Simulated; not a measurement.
## Calculated electric field gradients for BaTiO3 at a changed volume

The cell is a structure deposited in the COD, relaxed with PBE at fixed cell and then changed (volume scaled by 1.02, ions relaxed).

```
CELL_PARAMETERS angstrom
4.01049 0.00000 0.00000
0.00000 2.85584 2.86465
0.00000 -2.85584 2.86465
ATOMIC_POSITIONS crystal
Ba 0.00000 0.00825 0.00825
Ti 0.50000 0.52278 0.52278
O 0.00000 0.49114 0.49114
O 0.50000 0.49255 0.98150
O 0.50000 0.98150 0.49255
```

Atom numbers follow the list; atoms alike are taken as one site, whose name carries the number of the first.

The numbers come from a DFT calculation (PBE, plane waves and PAW, scalar-relativistic, 420 eV cutoff, Γ-centred 8×8×8 k-points, Fermi–Dirac smearing 0.02 eV).

C_Q = eQV_zz/h, which is 24.18 MHz for Q = 1 b and V_zz = 10²¹ V/m²; η = (V_xx − V_yy)/V_zz.

¹³⁷Ba: I = 3/2, Q = 236.0 mb; ⁴⁷Ti: I = 5/2, Q = 302.0 mb; ¹⁷O: I = 5/2, Q = -25.58 mb. Q values from Pyykkö, Mol. Phys. 116, 1328 (2018).

```
site  atoms (order as listed)                                                first shell  V_zz (10²¹ V/m²)     η  C_Q (MHz)
  Ba                        1                                        12 O at 2.77–2.96 Å              0.72  0.37       4.11
  Ti                        2                                         6 O at 1.86–2.19 Å              1.02  0.75       7.42
  O3                        3       2 Ti at 2.01 Å, angle 170°; also 4 Ba at 2.77–2.96 Å              3.07  0.01      -1.90
  O4                     4, 5  2 Ti at 1.86–2.19 Å, angle 173°; also 4 Ba at 2.81–2.90 Å              1.91  0.04      -1.18
```

At O3 and O4 V_zz points along the line of its two bonds (within 2°) in each case.

Without spin–orbit coupling (the program notes it for Ba) the gradients can shift by some per cent, and by up to a factor of two, as the program warns.

The run behind this (5 atoms in its input) took 53 s of wall time on one thread of Intel Xeon Platinum 8488C (Sapphire Rapids), with a peak memory of 0.54 GiB. Command: `dft run input.yaml --threads 1 --pin off --max-ram 3072MiB --backend cpu --events-out ev --progress --plain --runs-dir out`. The host was shared, so the time is rough. The program was a development build.
